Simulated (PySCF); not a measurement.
AlP:

```xyz
2
Lattice="0.0000 2.7255 2.7255 2.7255 0.0000 2.7255 2.7255 2.7255 0.0000" Properties=species:S:1:pos:R:3 pbc="T T T"
P     4.0882    4.0882    4.0882
Al    0.0000    0.0000    0.0000
```

Base run:

```yaml
Program: PySCF 2.14.0
Functional: PBEsol
Potentials_or_basis: DZVP-MOLOPT-SR/GTH-PBE (potentials made for PBE)
k_mesh: 5 × 5 × 5
Occupations: fermi-dirac, width 0.05 eV
Spin: no spin polarisation
```

Its results: band gap on the k mesh 1.69 eV, indirect (least direct gap 3.25 eV).

Task: The run is repeated on the same cell with these changes: k mesh from 5 × 5 × 5 to 8 × 8 × 8. What comes out?

Result: Band gap on the k mesh 1.44 eV, indirect (least direct gap 3.25 eV).

Caveats: the basis of atomic orbitals isn't converged, which shifts pressures, moduli and gaps; the mesh misses the band edges, which the band path finds closer together (some runs).

Timing: of two timed runs behind this (inputs of 2 atoms), the shorter needed 38 s of wall time and the longer 3 min, on 2 to 4 threads of Intel Xeon at 2.5 GHz (Skylake/Cascade Lake). The hosts were shared with other jobs, which can slow a run.
